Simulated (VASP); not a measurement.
# LiBr (P6_3mc) in VASP: notebook

One crystal, LiBr, is run at these levels: PBEsol; tasks: single point, relaxation of cell and atoms.

All numbers are computed with VASP 6.6.1; they aren't measurements. Logs are shortened: lines on timing, memory, paths and dates and some standing lists are left out, and cuts for length are marked.

**1. Starting point**

Symmetry: P6_3mc, No. 186, hexagonal system. The conventional cell has a = 4.133 Å, b = 4.133 Å, c = 6.622 Å, α = 90.00°, β = 90.00°, γ = 120.00°. Li (site symmetry 3m) is surrounded by 4 Br at 2.51 to 2.52 Å. Br (site symmetry 3m) is surrounded by 4 Li at 2.51 to 2.52 Å.

The cell comes from a database or a generator and needn't be the stable form of this composition.

**2. Single point, PBEsol**

Input file INCAR:

```
ALGO     = Normal         # electronic algorithm
EDIFF    = 1E-6           # SCF threshold, eV
ENCUT    = 520            # plane-wave cutoff, eV
GGA      = PS             # functional
ISIF     = 2              # what is computed and relaxed
ISMEAR   = 0              # smearing method
LASPH    = T              # aspherical terms in the spheres
LCHARG   = F              # write CHGCAR
LREAL    = F              # projectors in reciprocal space
LWAVE    = F              # write WAVECAR
NBANDS   = 18             # bands
NELM     = 100            # most SCF steps
PREC     = Accurate       # precision mode
SIGMA    = 0.02           # smearing width, eV
```

Input file KPOINTS:

```
k-points
0
Gamma
  6 6 4
```

Input file POSCAR:

```
LiBr
1.0
    4.1328245732      0.0000000000      0.0000000000
   -2.0664122866      3.5791310698      0.0000000000
    0.0000000000      0.0000000000      6.6215844883
Li Br
2 2
Direct
    0.6666666667      0.3333333333      0.8778157160
    0.3333333333      0.6666666667      0.3778157160
    0.6666666667      0.3333333333      0.4971822840
    0.3333333333      0.6666666667      0.9971822840
```

Potentials or basis: VASP PAW PBE potentials, release 64 (Li_sv, Br).

Launch:

```sh
$ cat potpaw_PBE.64/Li_sv/POTCAR potpaw_PBE.64/Br/POTCAR > POTCAR
$ mpirun -np 1 vasp_std > vasp.out
```

OUTCAR:

```text
EDIFF = 1E-6
   ENCUT = 520
   GGA = PS
   ISIF = 2
   ISMEAR = 0
   LASPH = T
   LREAL = F
   NELM = 100
   PREC = Accurate

 ion  position               nearest neighbor table
   1  0.667  0.333  0.878-   4 2.51   4 2.51   4 2.51   3 2.52
   2  0.333  0.667  0.378-   3 2.51   3 2.51   3 2.51   4 2.52
   3  0.667  0.333  0.497-   2 2.51   2 2.51   2 2.51   1 2.52
   4  0.333  0.667  0.997-   1 2.51   1 2.51   1 2.51   2 2.52

  LATTYP: Found a hexagonal cell.
 ALAT       =     4.1328245732
 C/A-ratio  =     1.6021934566

  Lattice vectors:

 A1 = (   4.1328245732,   0.0000000000,   0.0000000000)
 A2 = (  -2.0664122866,   3.5791310698,   0.0000000000)
 A3 = (   0.0000000000,   0.0000000000,   6.6215844883)

Analysis of symmetry for initial positions (statically):
=====================================================================
 Subroutine PRICEL returns:
 Original cell was already a primitive cell.

 Routine SETGRP: Setting up the symmetry group for a
 hexagonal supercell.

 Subroutine GETGRP returns: Found 12 space group operations
 (whereof  6 operations were pure point group operations)
 out of a pool of 24 trial point group operations.

The static configuration has the point symmetry C_3v.
 The point group associated with its full space group is C_6v.

Analysis of symmetry for dynamics (positions and initial velocities):
=====================================================================
 Subroutine PRICEL returns:
 Original cell was already a primitive cell.

 Routine SETGRP: Setting up the symmetry group for a
 hexagonal supercell.

 Subroutine GETGRP returns: Found 12 space group operations
 (whereof  6 operations were pure point group operations)
 out of a pool of 24 trial point group operations.

The dynamic configuration has the point symmetry C_3v.
 The point group associated with its full space group is C_6v.

 Subroutine INISYM returns: Found 12 space group operations
 (whereof  6 operations are pure point group operations),
 and found     1 'primitive' translations

----------------------------------------------------------------------------------------

                                     Primitive cell

  volume of cell :      97.9460

  direct lattice vectors                    reciprocal lattice vectors
     4.132824573  0.000000000  0.000000000     0.241965267  0.139698712  0.000000000
    -2.066412287  3.579131070  0.000000000     0.000000000  0.279397424  0.000000000
     0.000000000  0.000000000  6.621584488     0.000000000  0.000000000  0.151021255

  length of vectors
     4.132824573  4.132824573  6.621584488     0.279397424  0.279397424  0.151021255

  position of ions in fractional coordinates (direct lattice)
     0.666666667  0.333333333  0.877815716
     0.333333333  0.666666667  0.377815716
     0.666666667  0.333333333  0.497182284
     0.333333333  0.666666667  0.997182284

  ion indices of the primitive-cell ions
   primitive index   ion index
                 1           1
                 2           2
                 3           3
                 4           4

----------------------------------------------------------------------------------------

 KPOINTS: k-points

Automatic generation of k-mesh.
 Grid dimensions read from file:
 generate k-points for:    6    6    4

 Generating k-lattice:

  Cartesian coordinates                     Fractional coordinates (reciprocal lattice)
     0.040327544  0.023283119  0.000000000     0.166666667  0.000000000  0.000000000
     0.000000000  0.046566237  0.000000000     0.000000000  0.166666667  0.000000000
     0.000000000  0.000000000  0.037755314     0.000000000  0.000000000  0.250000000

  Length of vectors
     0.046566237  0.046566237  0.037755314

  Shift w.r.t. Gamma in fractional coordinates (k-lattice)
     0.000000000  0.000000000  0.000000000

 Subroutine IBZKPT returns following result:
 ===========================================

 Found     21 irreducible k-points:

 Following reciprocal coordinates:
            Coordinates               Weight
  0.000000  0.000000  0.000000      1.000000
  0.166667  0.000000  0.000000      6.000000
  0.333333  0.000000  0.000000      6.000000
  0.500000  0.000000  0.000000      3.000000
  0.166667  0.166667  0.000000      6.000000
  0.333333  0.166667  0.000000     12.000000
[... 13 lines left out ...]
  0.333333  0.166667  0.500000     12.000000
  0.333333  0.333333  0.500000      2.000000
   k-points           NKPTS =     21   k-points in BZ     NKDIM =     21   number of bands    NBANDS=     18
   number of dos      NEDOS =    301   number of ions     NIONS =      4
   total plane-waves  NPLWV =  51200
   dimension x,y,z NGX =    32 NGY =   32 NGZ =   50
   dimension x,y,z NGXF=    64 NGYF=   64 NGZF=  100
   ions per type =               2   2
   NGX,Y,Z   is equivalent  to a cutoff of  12.87, 12.87, 12.55 a.u.
   NGXF,Y,Z  is equivalent  to a cutoff of  25.74, 25.74, 25.11 a.u.
 SYSTEM =  unknown system
   PREC   = accura    normal or accurate (medium, high low for compatibility)
   ISTART =      0    job   : 0-new  1-cont  2-samecut
   ICHARG =      2    charge: 1-file 2-atom 10-const
   ISPIN  =      1    spin polarized calculation?
   LNONCOLLINEAR =      F non collinear calculations
   LSORBIT =      F    spin-orbit coupling
   LASPH  =      T    aspherical Exc in radial PAW
   ENCUT  =  520.0 eV  38.22 Ry    6.18 a.u.   7.68  7.68 12.31*2*pi/ulx,y,z
   NELM   =    100;   NELMIN=  2; NELMDL= -5     # of ELM steps
   EDIFF  = 0.1E-05   stopping-criterion for ELM
   LREAL  =      F    real-space projection
   EDIFFG = 0.1E-04   stopping-criterion for IOM
   NSW    =      0    number of steps for IOM
   IBRION =     -1    ionic relax: 0-MD 1-quasi-New 2-CG
   NFREE  =      0    steps in history (QN), initial steepest desc. (CG)
   ISIF   =      2    stress and relaxation
   ISYM   =      2    0-nonsym 1-usesym 2-fastsym
   POTIM  = 0.5000    time-step for ionic-motion
   TEBEG  =    0.0;   TEEND  =   0.0 temperature during run
   PSTRESS=    0.0 pullay stress
   NELECT =      20.0000    total number of electrons
   NUPDOWN=      -1.0000    fix difference up-down
   EMIN   =  10.00;   EMAX   =-10.00  energy-range for DOS
   EFERMI =   0.00;   METHOD = LEGACY
   ISMEAR =     0;   SIGMA  =   0.02  broadening in eV -4-tet -1-fermi 0-gaus
   EFERMI_NEDOS =   21; number of points for ismear=-14 and -15
   IALGO  =     38    algorithm
   IMIX   =      4    mixing-type and parameters
     AMIX     =   0.40;   BMIX     =  1.00
     AMIX_MAG =   1.60;   BMIX_MAG =  1.00
  volume/ion in A,a.u.               =      24.49       165.24
  Fermi-wavevector in a.u.,A,eV,Ry     =   0.964027  1.821747 12.644556  0.929349
  Thomas-Fermi vector in A             =   2.093623
   LORBIT       =      0    0 simple, 1 ext, 2 COOP (PROOUT), +10 PAW based schemes
   GGA     = PS    functional components
   LHFCALC =     F    Hartree Fock is set to
   AEXX    =    0.0000 exact exchange contribution
   IVDW    =     0    specifies the selected vdW correction
   LEPSILON=     F    determine dielectric tensor
   LRPA    =     F    only Hartree local field effects (RPA)
 non-spin polarized calculation
 Gauss-broadening in eV      SIGMA  =   0.02
  energy-cutoff  :      520.00
  volume of cell :       97.95
 maximum number of plane-waves:      2665
 NGX is ok and might be reduce to    32
   NGX = 15   NGY = 15   NGZ = 25

 number of electron      20.0000006 magnetization

 Free energy of the ion-electron system (eV)
  ---------------------------------------------------
  ext. energy  EPLUGINS =         0.00000000
  ---------------------------------------------------
  free energy    TOTEN  =       -13.81252798 eV

  energy without entropy =      -13.81252798  energy(sigma->0) =      -13.81252798

 E-fermi :  -0.9725     XC(G=0):  -7.7324

 val. band max:       -1.1486528818   @ k =   0.0000   0.0000   0.0000
 cond. band min:       3.6845172591   @ k =   0.0000   0.0000   0.0000
 fundamental gap:      4.8331701409
 Fermi energy:        -0.9725092003

 k-point     1 :       0.0000    0.0000    0.0000
  band No.  band energies     occupation
      1     -44.1697      2.00000
      2     -44.1689      2.00000
      3     -14.1137      2.00000
      4     -13.8287      2.00000
      5      -3.4209      2.00000
      6      -1.5982      2.00000
[... 10 lines left out ...]
     17       8.3574      0.00000
     18       9.0264      0.00000

 k-point     2 :       0.1667    0.0000    0.0000
  band No.  band energies     occupation
      1     -44.1696      2.00000
      2     -44.1688      2.00000
      3     -14.0591      2.00000
      4     -13.8059      2.00000
      5      -3.2699      2.00000
      6      -2.0476      2.00000
[... 10 lines left out ...]
     17       8.5858      0.00000
     18       8.9172      0.00000

 k-point     3 :       0.3333    0.0000    0.0000
  band No.  band energies     occupation
      1     -44.1692      2.00000
      2     -44.1687      2.00000
      3     -13.9359      2.00000
      4     -13.7697      2.00000
      5      -2.9857      2.00000
      6      -2.7244      2.00000
[... 10 lines left out ...]
     17       9.1339      0.00000
     18       9.8944      0.00000

 k-point     4 :       0.5000    0.0000    0.0000
  band No.  band energies     occupation
      1     -44.1690      2.00000
      2     -44.1686      2.00000
      3     -13.8566      2.00000
      4     -13.7667      2.00000
      5      -3.2388      2.00000
      6      -2.7297      2.00000
[... 312 lines left out ...]
      4     -13.8754      2.00000
      5      -2.7686      2.00000
      6      -2.7686      2.00000
[... 10 lines left out ...]
     17       8.9321      0.00000
     18       8.9321      0.00000

 k-point    20 :       0.3333    0.1667    0.5000
  band No.  band energies     occupation
      1     -44.1688      2.00000
      2     -44.1688      2.00000
      3     -13.8123      2.00000
      4     -13.8123      2.00000
      5      -3.0590      2.00000
      6      -3.0590      2.00000
[... 10 lines left out ...]
     17       9.6628      0.00000
     18       9.6628      0.00000

 k-point    21 :       0.3333    0.3333    0.5000
  band No.  band energies     occupation
      1     -44.1687      2.00000
      2     -44.1687      2.00000
      3     -13.7909      2.00000
      4     -13.7909      2.00000
      5      -2.8704      2.00000
      6      -2.8704      2.00000
[... 10 lines left out ...]
     17       9.7946      0.00000
     18       9.7946      0.00000

------------------------ aborting loop because EDIFF is reached ----------------------------------------

  FORCE on cell =-STRESS in cart. coord.  units (eV):
  Direction    XX          YY          ZZ          XY          YZ          ZX
  --------------------------------------------------------------------------------------
  -------------------------------------------------------------------------------------
  Total        0.0138711      0.0138711     -0.0057002      0.0000000      0.0000000      0.0000000
  in kB        0.2269004      0.2269004     -0.0932427      0.0000000      0.0000000      0.0000000
  external PRESSURE =       0.1201860 kB  Pullay stress =       0.0000000 kB

 VOLUME and BASIS-vectors are now :
 -----------------------------------------------------------------------------
  energy-cutoff  :      520.00
  volume of cell :       97.95
      direct lattice vectors                 reciprocal lattice vectors
     4.132824573  0.000000000  0.000000000     0.241965267  0.139698712  0.000000000
    -2.066412287  3.579131070  0.000000000     0.000000000  0.279397424  0.000000000
     0.000000000  0.000000000  6.621584488     0.000000000  0.000000000  0.151021255

 POSITION                                       TOTAL-FORCE (eV/Angst)
 -----------------------------------------------------------------------------------
      2.06641      1.19304      5.81253        -0.000000     -0.000000     -0.000357
     -0.00000      2.38609      2.50174         0.000000      0.000000     -0.000357
      2.06641      1.19304      3.29213         0.000000      0.000000      0.000357
     -0.00000      2.38609      6.60293        -0.000000     -0.000000      0.000357
 -----------------------------------------------------------------------------------
    total drift:                               -0.000000     -0.000001     -0.001140

  FREE ENERGIE OF THE ION-ELECTRON SYSTEM (eV)
  ---------------------------------------------------
  free  energy   TOTEN  =       -13.8125279789 eV

  energy  without entropy=      -13.8125279789  energy(sigma->0) =      -13.81252798
```

Wall time 30 s (1 thread of Intel Xeon Platinum 8488C (Sapphire Rapids), shared host); peak memory 0.21 GiB.

Results:

```yaml
Free_energy: -13.8125 eV
Band_gap_on_the_k_mesh: 4.83 eV, direct
```

Levels at points of the mesh, in eV from the valence-band top:
```tsv
k point	band 7	band 8	band 9	band 10	band 11	band 12	band 13	band 14
(0.00, 0.00, 0.00)	-0.45	-0.08	-0.08	0.00	4.83	6.82	8.54	8.54
(0.50, 0.00, 0.00)	-1.32	-1.03	-0.68	-0.39	6.70	6.74	7.72	8.90
(0.00, 0.00, 0.50)	-0.27	-0.27	-0.27	-0.27	6.18	6.18	8.78	8.78
(0.50, 0.00, 0.50)	-0.73	-0.73	-0.67	-0.67	6.18	6.18	8.49	8.49
```

Caveat: the cutoff is under 1.25 times the usual one of these potentials, so pressure, stress and relaxed cells hold a basis-set (Pulay) error; the PAW data sets were made with another functional, which shifts forces and pressure a little.

**3. Relaxation of cell and atoms, PBEsol**

This run uses another cell than the first one, of 24.84 Å³/atom, 1.014 times its volume.

Input file INCAR:

```
SYSTEM = LiBr
ALGO = Normal ; EDIFF = 1E-6
EDIFFG = -0.005 ; ENCUT = 600
GGA = PS ; IBRION = 2
ISIF = 3 ; ISMEAR = 0
LASPH = .True. ; LCHARG = .False.
LREAL = .False. ; LWAVE = .False.
NELM = 100 ; NSW = 100
PREC = Accurate ; SIGMA = 0.02
```

Input file KPOINTS:

```
k-points
0
Gamma
  6 6 4
  0 0 0
```

Input file POSCAR:

```
LiBr
1.0
    4.1398709784      0.0000000000      0.0000000000
   -2.0699354892      3.5852334357      0.0000000000
    0.0000000000      0.0000000000      6.6932914900
Li Br
2 2
Direct
    0.6666666700      0.3333333300      0.8768752400
    0.3333333300      0.6666666700      0.3768752400
    0.6666666700      0.3333333300      0.4981227600
    0.3333333300      0.6666666700      0.9981227600
```

Potentials or basis: VASP PAW PBE potentials, release 64 (Li_sv, Br).

Launch:

```sh
$ cat potpaw_PBE.64/Li_sv/POTCAR potpaw_PBE.64/Br/POTCAR > POTCAR
$ mpirun -np 1 vasp_std > vasp.out
```

Wall time 1.8 min (1 thread of Intel Xeon Platinum 8488C (Sapphire Rapids), shared host); peak memory 0.26 GiB.

Results (log left out):

```yaml
Free_energy: -13.8140 eV
Relaxed_volume: 24.48 Å³/atom
Relaxed_cell: a = 4.135 Å, b = 4.135 Å, c = 6.613 Å, α = 90.00°, β = 90.00°, γ = 120.00°
Space_group_after_relaxing_to_0.05_Å: P6_3mc (No. 186)
Energy_gained_by_relaxing: 0.4 meV/atom
Ionic_steps: 8
Pressure_after_relaxing: 0.0 GPa
Band_gap_on_the_k_mesh: 4.83 eV, direct
```

The path:
```csv
step,energy change (eV),largest force (eV/Å),pressure (GPa),volume (Å³)
1,0.0000,0.0022,-0.30,99.34
2,-0.0010,0.0017,-0.16,98.69
3,-0.0015,0.0064,0.01,97.88
4,-0.0015,0.0067,0.00,97.89
5,-0.0016,0.0083,-0.01,97.91
6,-0.0016,0.0113,-0.01,97.96
7,-0.0016,0.0087,-0.01,97.95
8,-0.0017,0.0014,-0.01,97.94
```

Final structure:
```xyz
4
Lattice="4.1354 0.0000 0.0000 -2.0677 3.5813 0.0000 0.0000 0.0000 6.6129" Properties=species:S:1:pos:R:3 pbc="T T T"
Li    2.0677    1.1938    5.8059
Li    0.0000    2.3876    2.4995
Br    2.0677    1.1938    3.2868
Br    0.0000    2.3876    6.5932
```

Levels at points of the mesh, in eV from the valence-band top:
| k point | band 8 | band 9 | band 10 | band 11 | band 12 | band 13 |
| --- | --- | --- | --- | --- | --- | --- |
| (0.00, 0.00, 0.00) | -0.09 | -0.09 | 0.00 | 4.83 | 6.81 | 8.53 |
| (0.50, 0.00, 0.00) | -1.04 | -0.68 | -0.40 | 6.70 | 6.73 | 7.72 |
| (0.00, 0.00, 0.50) | -0.28 | -0.28 | -0.28 | 6.18 | 6.18 | 8.76 |
| (0.50, 0.00, 0.50) | -0.74 | -0.67 | -0.67 | 6.18 | 6.18 | 8.49 |

Caveat: the cutoff is under 1.25 times the usual one of these potentials, so pressure, stress and relaxed cells hold a basis-set (Pulay) error; the PAW data sets were made with another functional, which shifts forces and pressure a little. PBEsol gaps usually lie below the measured ones, often by a third to a half.
